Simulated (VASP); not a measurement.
Wanted: the native input for a VASP 6.6.1 run.

```yaml
Task: single point
Functional: PBE
Potentials_or_basis: VASP PAW PBE potentials, release 64 (Cd, O)
Cutoff: 520 eV
k_mesh: 7 × 7 × 10
Occupations: fermi-dirac, width 0.05 eV
Spin: no spin polarisation
Further_INCAR_settings: ALGO = Normal; EDIFF = 1e-07; NBANDS = 33
```

The structure of CdO2 lies in POSCAR:

```
CdO2
1.0
    2.7146700000     -5.9523170000      0.0000000000
    2.7146700000      5.9523170000      0.0000000000
   -2.4431500000      0.0000000000      2.7149080000
Cd O
2 4
Direct
    0.1166130000      0.8231990000      0.9389900000
    0.8231990000      0.1166130000      0.9389900000
    0.2225760000      0.6996900000      0.4234910000
    0.6996900000      0.2225760000      0.4234910000
    0.6683260000      0.6683260000      0.8247430000
    0.0465980000      0.0465980000      0.6302940000
```

The cell comes from a database or a generator and needn't be the stable form of this composition.

The input as run:

INCAR

```
SYSTEM = CdO2
PREC = Accurate
ENCUT = 520
EDIFF = 1E-7
ISMEAR = -1
SIGMA = 0.05
LREAL = .False.
LASPH = .True.
NELM = 60
ALGO = Normal
ISIF = 2
LWAVE = .False.
LCHARG = .False.
GGA = PE
NBANDS = 33
```

KPOINTS

```
Automatic mesh
0
Gamma
  7 7 10
  0 0 0
```

Potentials or basis: VASP PAW PBE potentials, release 64 (Cd, O).

The run is started by

```bash
$ cat potpaw_PBE.64/Cd/POTCAR potpaw_PBE.64/O/POTCAR > POTCAR
$ mpirun -np 1 vasp_std > vasp.out
```

Results of the run:

* Pressure: -2.6 GPa
* Largest force: 1.807 eV/Å
* Band gap on the k mesh: none (metal or under the smearing width)

Caveat: forces of over 1 eV/Å show positions far from the minimum, so gaps and moduli don't describe the material at rest.

It took 14 min on 1 thread of Intel(R) Xeon(R) Platinum 8259CL CPU @ 2.50GHz (Skylake/Cascade Lake), on a shared host, peak memory 0.47 GiB.
